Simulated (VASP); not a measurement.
# BaO2: single point with PBEsol

The system is BaO2.

```xyz
6
Lattice="3.6605 0.0000 0.0000 0.0000 3.8294 0.0000 0.0000 0.0000 6.7770" Properties=species:S:1:pos:R:3 pbc="T T T"
Ba    0.0000    0.0000    0.0000
Ba    1.8302    1.9147    3.3885
O     0.0000    0.0000    2.6537
O     1.8302    1.9147    0.7348
O     1.8302    1.9147    6.0422
O     0.0000    0.0000    4.1233
```

The cell is a database's computed one.

The cell isn't the ideal one: uniaxial strain along a, b, c and atoms relaxed: -3.0 %.

```
Program             : VASP 6.6.1
Task                : single point
Functional          : PBEsol
Potentials or basis : VASP PAW PBE potentials, release 64 (Ba_sv, O)
Cutoff              : 520 eV
k mesh              : 8 × 8 × 4
Occupations         : gaussian, width 0.02 eV
Spin                : no spin polarisation
```

```json
{
  "Pressure": "3.6 GPa",
  "Largest force": "0.267 eV/Å",
  "Band gap on the k mesh": "1.92 eV"
}
```

Forces on the atoms (eV/Å):
```
Ba   0.000  0.000  0.000
Ba   0.000  0.000  0.000
O    0.000  0.000 -0.267
O    0.000  0.000  0.267
O    0.000  0.000 -0.267
O    0.000  0.000  0.267
```

Stress tensor (GPa, compression positive):
```
5.36 0.00 0.00
0.00 2.36 0.00
0.00 0.00 3.10
```

Levels at points of the mesh, in eV from the valence-band top:
```
           k point  band 18  band 19  band 20  band 21  band 22  band 23  band 24  band 25  band 26  band 27
(0.00, 0.00, 0.00)    -3.52    -1.41    -1.13    -0.11     0.00     1.92     3.05     4.39     4.77     5.25
(0.50, 0.00, 0.00)    -4.92    -0.70    -0.70    -0.54    -0.54     4.72     4.72     5.27     5.27     6.19
(0.00, 0.50, 0.00)    -4.69    -0.63    -0.63    -0.41    -0.41     4.77     4.77     5.27     5.27     5.53
(0.50, 0.50, 0.00)    -3.15    -2.49    -2.49    -0.36    -0.36     4.95     4.95     6.40     6.40     6.65
(0.00, 0.00, 0.50)    -3.57    -0.70    -0.70    -0.51    -0.51     2.40     2.40     3.23     3.23     5.34
(0.50, 0.00, 0.50)    -4.96    -0.52    -0.52    -0.44    -0.44     3.11     3.11     4.87     4.87     6.42
(0.00, 0.50, 0.50)    -4.73    -0.47    -0.47    -0.31    -0.31     3.07     3.07     4.92     4.92     5.76
(0.50, 0.50, 0.50)    -3.27    -1.36    -1.36    -1.35    -1.35     3.53     3.53     6.39     6.39     6.68
```

It took 110 s on 1 thread of Intel(R) Xeon(R) 6975P-C (Granite Rapids) (shared host), peak memory 0.31 GiB.

Caveat: the PAW data sets were made with another functional, which shifts forces and pressure a little; spin-orbit coupling is left out, which moves the levels of the heavy elements. A k mesh can miss the band edges.
